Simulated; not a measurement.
**Ti₆O: 47Ti nuclear quadrupole resonance**

Cell: a COD entry, atoms as given.

Space group P-31c (No. 163); a = 5.1400, c = 9.4800 Å, γ = 120.00°.

```
site  Wyckoff  site symmetry       x       y       z
  Ti      12i              1  0.6667  0.0000  0.1250
   O       2d            3.2  0.3333  0.6667  0.7500
```

One atom of each set is listed.

Computed with an electronic-structure code: DFT, PBE, plane waves and PAW (field gradients read without the response of the frozen cores, which leaves them typically 4 to 6 % off), scalar-relativistic, 420 eV cutoff, Γ-centred 7×7×4 k-points, Fermi–Dirac smearing 0.05 eV.

47Ti: I = 5/2, Q = 302.0 mb (year-2017 value). Static lattice, zero field.

(1) The simulated lines lie at 2.92, 4.87 MHz. What are |C_Q|, η and |V_zz| at Ti?

## Answers

(1) For I = 5/2 and η = 0 the lines are 3|C_Q|/20 and twice that; η pulls their ratio below 2. Here |C_Q| = 16.7 MHz, η = 0.40 and |V_zz| = 2.29 × 10²¹ V/m². The calculation gives V_zz negative; the lines don't show the sign. The site has 1 O at 2.08 Å.

The largest force is 0.6 eV/Å, so the atoms aren't at the calculated equilibrium and relaxing them would move these values. With no gap above 0.1 eV, as in a metal, the gradients converge slowly in k; expect changes of a tenth or more on a denser mesh. Semilocal functionals can leave a metal where correlation in the d or f shell opens a gap in the real compound, and that would change the values at and beside Ti.

The run took 11 s of wall time (11 s of CPU time) and 0.76 GiB at its peak, on 1 thread of AMD EPYC 9R45 (Zen 5) (x86_64; 16 cores open to the job, memory cap 3.0 GiB, no GPU), a shared host with a load of 0.2 a core.
